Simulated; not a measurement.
GaSb: the change of energy above lowest point and pressure with volume scale

Free energy against uniform scaling of the volume at fixed shape and fractions; periodic cell, basis, potentials, k mesh and filling as listed. The results are calculated, by an electronic-structure code.

The cell before it is scaled or strained (space group I-4m2, No. 119):
```
CELL_PARAMETERS angstrom
-2.75340 2.75340 1.59070
2.75340 -2.75340 1.59070
2.75340 2.75340 -1.59070
ATOMIC_POSITIONS crystal
Ga 0.25000 0.75000 0.50000
Sb 0.00000 0.00000 0.00000
```

Settings of every row: functional LDA; dispersion none; potentials PAW; wave cutoff 500 eV; density cutoff 2000 eV; k mesh 8x8x8; k shift 0x0x0; occupations fermi dirac; smearing width 0.1 eV; spin none.

Limits: coarse k mesh, up to 40 meV an atom off; the cell comes from a prototype or a list of computed structures and needn't be the stable phase.

| row | volume scale | V (Å³/atom) | energy above lowest point (meV/atom) | pressure (GPa) |
| --- | --- | --- | --- | --- |
| 1 | 0.92 | 22.189 | 0 | 0.29 |
| 2 | 0.9467 | 22.833 | 2.5 | -1.48 |
| 3 | 0.9733 | 23.475 | 11.5 | -2.98 |
| 4 | 1 | 24.119 | ? | ? |
| 5 | 1.0267 | 24.763 | 45.5 | -5.35 |
| 6 | 1.0533 | 25.404 | 68.8 | -6.26 |
| 7 | 1.08 | 26.048 | 95.6 | -7.03 |

Question: what energy above lowest point and pressure should row 4 give?

Worked fit of energy above lowest point. Take u = (V_r/V)^(2/3) − 1 with V_r = 24.119 Å³ an atom, which is twice the finite (Eulerian) strain; such expansions in the strain, on which the Birch-Murnaghan equation of state is built, carry the rest volume and the bulk modulus. The shown rows have u = 0.05718, 0.0372, 0.01821, -0.01741, -0.03401, -0.05. Least squares give energy above lowest point = 26.13 − 962.2 × u + 8679 × u² + 2734 × u³ meV/atom; a parabola predicts inner rows, each left out in turn, worse (root mean square 0.15 against 0.015 meV/atom). All shown rows lie on it to the printed digit. Its lowest point lies at u = 0.0541, or V = 22.29 Å³ an atom, and the curvature there gives the bulk modulus at fixed shape and fractions, B = (4/9)(1 + u)² E″(u)/V = 64.8 GPa. Letting shape and atoms relax would as a rule lower it, by much in layered, chain or molecular crystals. The withheld row has u = 0, so the fit gives 26.13 − 962.2 × (0) + 8679 × (0)² + 2734 × (0)³ = 26.1 meV/atom.

The calculation gave 26.1 meV/atom. The fit meets it to the printed digit.

Worked fit of pressure. Take u = (V_r/V)^(2/3) − 1 with V_r = 24.119 Å³ an atom, which is twice the finite (Eulerian) strain; such expansions in the strain, on which the Birch-Murnaghan equation of state is built, carry the rest volume and the bulk modulus. The shown rows have u = 0.05718, 0.0372, 0.01821, -0.01741, -0.03401, -0.05. Least squares give pressure = −4.263 + 66.24 × u + 225.6 × u² + 147 × u³ GPa; a parabola predicts inner rows, each left out in turn, worse (root mean square 0.0077 against 0.0023 GPa). All shown rows lie on it to the printed digit. The pressure vanishes at u = 0.0541, or V = 22.29 Å³ an atom, and there the bulk modulus at fixed shape and fractions is B = −V dP/dV = (2/3)(1 + u) dP/du = 64.6 GPa. Letting shape and atoms relax would as a rule lower it, by much in layered, chain or molecular crystals. The withheld row has u = 0, so the fit gives −4.263 + 66.24 × (0) + 225.6 × (0)² + 147 × (0)³ = -4.26 GPa.

The calculation gave -4.26 GPa. The fit meets it to the printed digit.

Time and hardware: 7 timed runs behind this (inputs of 2 atoms) took 3.9 to 5.5 s of wall time each (median 4.9 s), on one thread of Intel Xeon at 2.3 GHz. The hosts were shared with other jobs. The program was a development build.
